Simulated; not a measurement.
# ZrO2: a single-point run

The task is a single point on ZrO2 that gives the gradients at the nuclei.

Method: Kohn-Sham DFT, with the functional, basis and potentials that each input names (as first typed).

## Step 1: Starting point

The structure is cubic, space group Fm-3m (No. 225). Conventional cell: a = 5.090 Å, b = 5.090 Å, c = 5.090 Å, α = 90.00°, β = 90.00°, γ = 90.00°. Zr (site symmetry m-3m) is surrounded by 8 O at 2.20 Å. Around O (site symmetry -43m) lie 4 Zr at 2.20 Å.

Coordinates:

```
Zr O
1.0
     0.00000    2.54500    2.54500
     2.54500    0.00000    2.54500
     2.54500    2.54500    0.00000
Zr O
1 2
Cartesian
  0.0000 0.0000 0.0000
  1.2725 1.2725 1.2725
  3.8175 3.8175 3.8175
```

## Step 2: The run

input.yaml

```yaml
crystal:
  lattice:
    - [0.0, 2.545, 2.545]
    - [2.545, 0.0, 2.545]
    - [2.545, 2.545, 0.0]
  atoms:
    - { symbol: Zr, position: [0.0, 0.0, 0.0] }
    - { symbol: O, position: [0.25, 0.25, 0.25] }
    - { symbol: O, position: [0.75, 0.75, 0.75] }
kpoints:
  mp_grid: { grid: [10, 10, 10] }
scf:
  occupations: { method: fermi_dirac, width: 0.02 }
  max_iter: 80
hamiltonian:
  xc: pbe
  pseudopotentials: { kind: paw }
  hubbard: { sites: [{ species: Zr, l: d, u_eff: 40.0 }] }
output:
  forces: true
  stress: true
  populations: true
  efg:
    quadrupole_moments_barn: { Zr: -0.176, O: -0.02558 }
    contact_densities: true
```

On the command line:

```bash
dft run input.yaml --threads 1 --pin off --max-ram 3072MiB --backend cpu --events-out ev --progress --plain --runs-dir out
```

Q: Will this input give a usable result? If not, why, and what should change?

The program finished normally, with warnings (gradients without spin orbit). It gives a pressure of 95 GPa, which is large; a structure far from rest gives such values too, whatever the setting.

In the input, hamiltonian.hubbard.sites is [{species: Zr, l: d, u_eff: 40.0}]. The U is far outside the few eV that correlated shells need; it reshapes the shell's occupations.

To check: delete hamiltonian.hubbard.sites.

Timing: of two timed runs behind this (inputs of 3 atoms), the shorter took 2.5 s of wall time and the longer 3.7 s, on one thread of Intel Xeon Platinum 8488C (Sapphire Rapids). The hosts were shared, so the times are rough. The program was a development build.
